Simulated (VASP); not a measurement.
# AlPt (Pm-3m) in VASP: further runs

The runs below take AlPt through equation of state, with PBEsol, PBE.

Program: VASP 6.6.1. These are calculated values, not measurements. Logs are shortened: lines on timing, memory, paths and dates and some standing lists are left out, and cuts for length are marked.

## 1. The structure

The structure is cubic, space group Pm-3m (No. 221). The conventional cell has a = 3.092 Å, b = 3.092 Å, c = 3.092 Å, α = 90.00°, β = 90.00°, γ = 90.00°. Around Pt (site symmetry m-3m) lie 8 Al at 2.68 Å. Al (site symmetry m-3m) is surrounded by 8 Pt at 2.68 Å.

Measurements of this composition are mostly on another form, of space group No. 198.

## 2. Equation of state, PBEsol, 13.89 Å³/atom (volume scaled by 0.94)

INCAR

```
SYSTEM = AlPt
PREC = Accurate
ENCUT = 520
EDIFF = 1E-7
ISMEAR = -1
SIGMA = 0.05
LREAL = .False.
LASPH = .True.
NELM = 100
ALGO = Normal
ISIF = 2
LWAVE = .False.
LCHARG = .False.
GGA = PS
NBANDS = 14
```

KPOINTS

```
Automatic mesh
0
Gamma
  9 9 9
  0 0 0
```

POSCAR

```
AlPt
1.0
    3.0284355161      0.0000000000      0.0000000000
    0.0000000000      3.0284355161      0.0000000000
    0.0000000000      0.0000000000      3.0284355161
Pt Al
1 1
Direct
    0.5000000000      0.5000000000      0.5000000000
    0.0000000000      0.0000000000      0.0000000000
```

Potentials or basis: VASP PAW PBE potentials, release 64 (Pt, Al).

On the command line:

```
$ cat potpaw_PBE.64/Pt/POTCAR potpaw_PBE.64/Al/POTCAR > POTCAR
$ mpirun -np 1 vasp_std > vasp.out
```

OUTCAR:

```text
SYSTEM = AlPt
   PREC = Accurate
   ENCUT = 520
   EDIFF = 1E-7
   ISMEAR = -1
   LREAL = .False.
   LASPH = .True.
   NELM = 100
   ISIF = 2
   GGA = PS

 Found     35 irreducible k-points:

 Following reciprocal coordinates:
            Coordinates               Weight
  0.000000  0.000000  0.000000      1.000000
  0.111111  0.000000  0.000000      6.000000
  0.222222  0.000000  0.000000      6.000000
  0.333333  0.000000  0.000000      6.000000
  0.444444  0.000000  0.000000      6.000000
  0.111111  0.111111  0.000000     12.000000
   k-points           NKPTS =     35   k-points in BZ     NKDIM =     35   number of bands    NBANDS=     14
   number of dos      NEDOS =    301   number of ions     NIONS =      2
   total plane-waves  NPLWV =  13824
   dimension x,y,z NGX =    24 NGY =   24 NGZ =   24
   dimension x,y,z NGXF=    48 NGYF=   48 NGZF=   48
   ions per type =               1   1
   NGX,Y,Z   is equivalent  to a cutoff of  13.17, 13.17, 13.17 a.u.
   NGXF,Y,Z  is equivalent  to a cutoff of  26.35, 26.35, 26.35 a.u.
 SYSTEM =  AlPt
   PREC   = accura    normal or accurate (medium, high low for compatibility)
   ISTART =      0    job   : 0-new  1-cont  2-samecut
   ICHARG =      2    charge: 1-file 2-atom 10-const
   ISPIN  =      1    spin polarized calculation?
   LNONCOLLINEAR =      F non collinear calculations
   LSORBIT =      F    spin-orbit coupling
   LASPH  =      T    aspherical Exc in radial PAW
   ENCUT  =  520.0 eV  38.22 Ry    6.18 a.u.   5.63  5.63  5.63*2*pi/ulx,y,z
   NELM   =    100;   NELMIN=  2; NELMDL= -5     # of ELM steps
   EDIFF  = 0.1E-06   stopping-criterion for ELM
   LREAL  =      F    real-space projection
   EDIFFG = 0.1E-05   stopping-criterion for IOM
   NSW    =      0    number of steps for IOM
   IBRION =     -1    ionic relax: 0-MD 1-quasi-New 2-CG
   NFREE  =      0    steps in history (QN), initial steepest desc. (CG)
   ISIF   =      2    stress and relaxation
   ISYM   =      2    0-nonsym 1-usesym 2-fastsym
   POTIM  = 0.5000    time-step for ionic-motion
   TEBEG  =    0.0;   TEEND  =   0.0 temperature during run
   PSTRESS=    0.0 pullay stress
   NELECT =      13.0000    total number of electrons
   NUPDOWN=      -1.0000    fix difference up-down
   EMIN   =  10.00;   EMAX   =-10.00  energy-range for DOS
   EFERMI =   0.00;   METHOD = LEGACY
   ISMEAR =    -1;   SIGMA  =   0.05  broadening in eV -4-tet -1-fermi 0-gaus
   EFERMI_NEDOS =   21; number of points for ismear=-14 and -15
   IALGO  =     38    algorithm
   IMIX   =      4    mixing-type and parameters
     AMIX     =   0.40;   BMIX     =  1.00
     AMIX_MAG =   1.60;   BMIX_MAG =  1.00
  volume/ion in A,a.u.               =      13.89        93.72
  Fermi-wavevector in a.u.,A,eV,Ry     =   1.271074  2.401982 21.981980  1.615630
  Thomas-Fermi vector in A             =   2.404027
   LORBIT       =      0    0 simple, 1 ext, 2 COOP (PROOUT), +10 PAW based schemes
   GGA     = PS    functional components
   LHFCALC =     F    Hartree Fock is set to
   AEXX    =    0.0000 exact exchange contribution
   IVDW    =     0    specifies the selected vdW correction
   LEPSILON=     F    determine dielectric tensor
   LRPA    =     F    only Hartree local field effects (RPA)
 non-spin polarized calculation
  energy-cutoff  :      520.00
  volume of cell :       27.78
 maximum number of plane-waves:       756
 NGX is ok and might be reduce to    24
   NGX = 11   NGY = 11   NGZ = 11

 number of electron      13.0000002 magnetization

 Free energy of the ion-electron system (eV)
  ---------------------------------------------------
  ext. energy  EPLUGINS =         0.00000000
  ---------------------------------------------------
  free energy    TOTEN  =       -12.91796528 eV

  energy without entropy =      -12.91114936  energy(sigma->0) =      -12.91455732

 E-fermi :  11.6053     XC(G=0): -12.5090

 val. band max:       11.5784199265   @ k =   0.3333   0.1111   0.1111
 cond. band min:      11.6541011650   @ k =   0.3333   0.3333   0.0000
 fundamental gap:      0.0756812385
 Fermi energy:        11.6052739797

 k-point     1 :       0.0000    0.0000    0.0000
  band No.  band energies     occupation
      1      -0.5359      2.00000
      2       5.5377      2.00000
      3       5.5377      2.00000
      4       8.8258      2.00000
      5       8.8258      2.00000
      6       8.8258      2.00000
      7      15.5721      0.00000
      8      15.5721      0.00000
      9      15.5721      0.00000
     10      20.8781      0.00000
     11      20.8781      0.00000
     12      22.0624      0.00000
     13      29.5593      0.00000
     14      29.5593      0.00000

 k-point     2 :       0.1111    0.0000    0.0000
  band No.  band energies     occupation
      1      -0.2989      2.00000
      2       5.6060      2.00000
      3       5.6257      2.00000
      4       8.5904      2.00000
      5       8.5904      2.00000
      6       8.8507      2.00000
      7      14.3673      0.00000
      8      16.0009      0.00000
      9      16.0009      0.00000
     10      20.3970      0.00000
     11      21.3658      0.00000
     12      23.2553      0.00000
     13      28.6473      0.00000
     14      28.6473      0.00000

 k-point     3 :       0.2222    0.0000    0.0000
  band No.  band energies     occupation
      1       0.3869      2.00000
      2       5.7491      2.00000
      3       5.7867      2.00000
      4       8.0758      2.00000
      5       8.0758      2.00000
      6       8.9145      2.00000
      7      12.4479      0.00000
      8      17.0919      0.00000
      9      17.0919      0.00000
     10      19.3358      0.00000
     11      21.7276      0.00000
     12      26.1972      0.00000
     13      26.6415      0.00000
     14      26.6415      0.00000

 k-point     4 :       0.3333    0.0000    0.0000
  band No.  band energies     occupation
      1       1.4415      2.00000
      2       5.4728      2.00000
      3       6.0078      2.00000
      4       7.5857      2.00000
      5       7.5857      2.00000
      6       8.9886      2.00000
      7      11.1493      1.99978
      8      18.2970      0.00000
      9      18.5259      0.00000
     10      18.5259      0.00000
     11      22.1282      0.00000
     12      24.5527      0.00000
     13      24.5527      0.00000
     14      26.4663      0.00000

 k-point     5 :       0.4444    0.0000    0.0000
  band No.  band energies     occupation
      1       2.6521      2.00000
      2       4.5751      2.00000
      3       6.1625      2.00000
      4       7.3032      2.00000
      5       7.3032      2.00000
      6       9.0378      2.00000
      7      10.7413      2.00000
      8      17.6781      0.00000
      9      19.9796      0.00000
     10      19.9796      0.00000
     11      22.6118      0.00000
     12      22.7783      0.00000
     13      22.7783      0.00000
     14      24.6366      0.00000

 k-point     6 :       0.1111    0.1111    0.0000
  band No.  band energies     occupation
      1      -0.0643      2.00000
      2       5.6758      2.00000
      3       5.7206      2.00000
      4       8.3269      2.00000
      5       8.5658      2.00000
      6       8.6744      2.00000
      7      14.7383      0.00000
      8      14.7666      0.00000
      9      16.4226      0.00000
     10      20.4497      0.00000
     11      22.0426      0.00000
     12      23.8341      0.00000
     13      27.6356      0.00000
     14      28.7172      0.00000

 [... further k-points ...]

------------------------ aborting loop because EDIFF is reached ----------------------------------------

  FORCE on cell =-STRESS in cart. coord.  units (eV):
  Direction    XX          YY          ZZ          XY          YZ          ZX
  --------------------------------------------------------------------------------------
  -------------------------------------------------------------------------------------
  Total        1.1778138      1.1778138      1.1778138     -0.0000000     -0.0000000      0.0000000
  in kB       67.9410442     67.9410442     67.9410442     -0.0000000     -0.0000000      0.0000000
  external PRESSURE =      67.9410442 kB  Pullay stress =       0.0000000 kB

 VOLUME and BASIS-vectors are now :
 -----------------------------------------------------------------------------
  energy-cutoff  :      520.00
  volume of cell :       27.78
      direct lattice vectors                 reciprocal lattice vectors
     3.028435516  0.000000000  0.000000000     0.330203498  0.000000000  0.000000000
     0.000000000  3.028435516  0.000000000     0.000000000  0.330203498  0.000000000
     0.000000000  0.000000000  3.028435516     0.000000000  0.000000000  0.330203498

 POSITION                                       TOTAL-FORCE (eV/Angst)
 -----------------------------------------------------------------------------------
      1.51422      1.51422      1.51422         0.000000      0.000000      0.000000
      0.00000      0.00000      0.00000         0.000000      0.000000      0.000000
 -----------------------------------------------------------------------------------
    total drift:                                0.000000     -0.000000     -0.000000

  FREE ENERGIE OF THE ION-ELECTRON SYSTEM (eV)
  ---------------------------------------------------
  free  energy   TOTEN  =       -12.9179652835 eV

  energy  without entropy=      -12.9111493578  energy(sigma->0) =      -12.91455732
```

Run time: 10 s. Hardware: 1 thread of Intel Xeon Platinum 8259CL at 2.50GHz (Skylake/Cascade Lake), shared host; peak memory 0.14 GiB.

Results:

| Item | Value |
| --- | --- |
| Free energy | -12.9180 eV |
| Pressure | 6.8 GPa |
| Band gap on the k mesh | none (metal or under the smearing width) |

Caveat: the PAW data sets were made with another functional, which shifts forces and pressure a little.

## 3. Equation of state, PBEsol, 14.18 Å³/atom (volume scaled by 0.96)

INCAR is that of step 2.

KPOINTS is that of step 2.

POSCAR

```
AlPt
1.0
    3.0497632294      0.0000000000      0.0000000000
    0.0000000000      3.0497632294      0.0000000000
    0.0000000000      0.0000000000      3.0497632294
Pt Al
1 1
Direct
    0.5000000000      0.5000000000      0.5000000000
    0.0000000000      0.0000000000      0.0000000000
```

Potentials or basis: VASP PAW PBE potentials, release 64 (Pt, Al).

On the command line:

```
$ cat potpaw_PBE.64/Pt/POTCAR potpaw_PBE.64/Al/POTCAR > POTCAR
$ mpirun -np 1 vasp_std > vasp.out
```

Run time: 9 s. Hardware: 1 thread of Intel Xeon Platinum 8259CL at 2.50GHz (Skylake/Cascade Lake), shared host; peak memory 0.15 GiB.

The run converged. Its results:

* Free energy: -12.9344 eV
* Pressure: 2.1 GPa
* Band gap on the k mesh: none (metal or under the smearing width)

Caveat: the PAW data sets were made with another functional, which shifts forces and pressure a little.

(Continued in part 2 of 2.)
